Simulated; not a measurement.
A run of the program is set up as follows.

The input input.yaml:

```yaml
crystal:
  lattice:
    - [3.861, 0.0, 0.0]
    - [-1.9305, 3.343724084, 0.0]
    - [0.0, 0.0, 5.297]
  atoms:
    - { symbol: Te, position: [0.6666666667, 0.3333333333, 0.75] }
    - { symbol: Te, position: [0.3333333333, 0.6666666667, 0.25] }
    - { symbol: Ni, position: [0.0, 0.0, 0.0], spin: 1.0 }
hamiltonian:
  xc: lda
  pseudopotentials: { kind: paw }
magnetization:
  spin_polarized: true
kpoints:
  mp_grid: { grid: [8, 8, 5] }
scf:
  occupations: { method: fermi_dirac, width: 0.05 }
output:
  forces: true
  stress: true
  write_density: true
  write_potential: true
  elf: true
  volumetric_format: npy
relax:
  f_tol: 0.01
  max_steps: 40
  cell: { stress_tol: 0.05 }
```

Potentials or basis: built-in PAW.

The run is started by

```console
$ dft run input.yaml --threads 2 --pin off --max-ram 5632MiB --backend cpu --events-out ev --progress --plain --runs-dir out
```

**Question.** Predict the space group after relaxing (to 0.05 Å).

**Answer.** P-3m1 (No. 164).

**Question.** Predict the band gap on the k mesh.

**Answer.** None (metal or under the smearing width).

**Question.** Estimate the net moment.

**Answer.** 0.00 μB per cell.

Final structure:
```yaml
crystal:
  lattice:
    - [3.80460, 0.00000, 0.00000]
    - [-1.90230, 3.29488, 0.00000]
    - [0.00000, 0.00000, 5.08075]
  atoms:
    - { symbol: Te, position: [0.66667, 0.33333, 0.74728] }
    - { symbol: Te, position: [0.33333, 0.66667, 0.25272] }
    - { symbol: Ni, position: [0.00000, 0.00000, 0.00000] }
```

Caveat: the starting moments weren't kept. LDA usually gives volumes a few per cent too small.

The LDA cell relaxation behind this (3 atoms in its input) needed 10 s (wall time) on 2 threads of AMD EPYC 9R45 (Zen 5), with a peak memory of 0.52 GiB. The host was shared, and the program was a development build.
